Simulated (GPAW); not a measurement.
The system is SnS.

```xyz
2
Lattice="0.0000 3.2651 3.2651 3.2651 0.0000 3.2651 3.2651 3.2651 0.0000" Properties=species:S:1:pos:R:3 pbc="T T T"
Sn    0.0000    0.0000    0.0000
S     1.6326    1.6326    1.6326
```

Measurements of this composition are mostly on another form, of space group No. 62.

Base run:

* Program: GPAW 26.7.0
* Functional: AM05
* Potentials or basis: PAW data sets generated in the run's folder for this functional
* Cutoff: 450 eV
* Basis: pw
* k mesh: 6 × 6 × 6
* Occupations: fermi-dirac, width 0.001 eV
* Spin: no spin polarisation

Its results: band gap on the k mesh 0.33 eV, indirect (least direct gap 0.75 eV); electronic dielectric tensor (diagonal) 9.04.

Task: The run is repeated on the same cell with these changes: functional from AM05 to PBEsol. What comes out?

Result: Band gap on the k mesh 0.23 eV, indirect (least direct gap 0.67 eV); electronic dielectric tensor (diagonal) 9.79.

Caveats: the gap is small at this level, which inflates the dielectric constant; the long-wavelength limit can be off by a per cent or two; spin-orbit coupling is left out, which moves the levels of the heavy elements.

A k mesh can miss the band edges.

Of two timed runs behind this (inputs of 2 atoms), the shorter took 3.3 min of wall time and the longer 3.4 min, on one thread of Arm Neoverse V2. The hosts were shared, so the times are rough.
